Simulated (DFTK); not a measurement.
Crystal: ZrB.

```xyz
2
Lattice="0.0000 2.3250 2.3250 2.3250 0.0000 2.3250 2.3250 2.3250 0.0000" Properties=species:S:1:pos:R:3 pbc="T T T"
Zr    0.0000    0.0000    0.0000
B     2.3250    2.3250    2.3250
```

* Program: DFTK 0.8.2
* Task: single point
* Functional: PBE
* Potentials or basis: dojo.nc.sr.pbe.v0_4_1.standard.upf (PBE)
* Cutoff: 1034 eV
* k mesh: 10 × 10 × 10
* Occupations: fermi-dirac, width 0.05 eV
* Spin: no spin polarisation

On this cell: pressure 34.6 GPa; largest force zero by symmetry; band gap on the k mesh none (metal or under the smearing width).

The same run follows on a disturbed copy (atoms moved at random, drawn with an rms of 0.05 Å):

```
CELL_PARAMETERS angstrom
0.00000 2.32500 2.32500
2.32500 0.00000 2.32500
2.32500 2.32500 0.00000
ATOMIC_POSITIONS crystal
Zr 0.99841 0.00989 0.00417
B 0.50243 0.49132 0.51522
```

**Question.** What does the disturbed cell give?

**Answer.** The energy (extrapolated to zero smearing) moves by +6.4 meV/atom; pressure 34.7 GPa; largest force 0.503 eV/Å; band gap on the k mesh none (metal or under the smearing width).

Forces on the atoms (eV/Å):
```
Zr  -0.170  0.341 -0.329
B    0.170 -0.341  0.329
```

Stress tensor (GPa, compression positive):
```
34.57  0.07 -0.07
 0.07 34.82  0.14
-0.07  0.14 34.80
```

Caveats: the pressure on the cell as given is tens of GPa (some runs).

Of two timed runs behind this (PBE single point; inputs of 2 atoms), the shorter took 80 s of wall time and the longer 18 min, on one thread of Intel Xeon Platinum 8488C (Sapphire Rapids). Launch command: `julia --threads=1 run.jl`. The hosts were shared with other jobs.
